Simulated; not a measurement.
Crystal: SnS2 (Berndtite-2T).

```xyz
3
Lattice="3.6390 0.0000 0.0000 -1.8195 3.1515 0.0000 0.0000 0.0000 5.8680" Properties=species:S:1:pos:R:3 pbc="T T T"
Sn    0.0000    0.0000    0.0000
S     1.8195    1.0505    4.4010
S     0.0000    2.1010    1.4670
```

```yaml
Program: an electronic-structure code
Task: relaxation of cell and atoms
Functional: PBE
Dispersion: D3(BJ)+ATM
Potentials_or_basis: all-electron LAPW, scalar-relativistic
Basis_error_allowed: 0.002 eV/atom
k_mesh: 8 × 8 × 5
Occupations: fermi-dirac, width 0.05 eV
Spin: no spin polarisation
```

At the start: volume 22.43 Å³/atom.

**Question.** Where does the relaxation end?

**Answer.** Over 5 steps the energy falls by 3.7 meV/atom and the volume is 22.77 Å³/atom (+1.5 %); space group P-3m1 (No. 164, to 0.05 Å).

Step by step:
```csv
step,energy change (eV),largest force (eV/Å),volume (Å³)
1,0.0000,0.2580,67.30
2,-0.0086,0.1589,68.78
3,-0.0102,0.0544,68.92
4,-0.0112,0.0011,68.31
5,-0.0112,0.0012,68.31
```

Final structure:
```
Sn S
1.0
     3.67185    0.00000    0.00000
    -1.83592    3.17991    0.00000
     0.00000    0.00000    5.84997
Sn S
1 2
Direct
  0.00000 0.00000 0.00000
  0.66667 0.33333 0.74729
  0.33333 0.66667 0.25271
```

Run time: the run behind this (3 atoms in its input) needed 24 s (wall time) on 2 threads of Arm Neoverse V1, with a peak memory of 0.36 GiB. The command was `dft run input.yaml --threads 2 --pin off --max-ram 6144MiB --backend cpu --events-out ev --progress --plain --runs-dir out`. The host was shared, and the program was a development build.
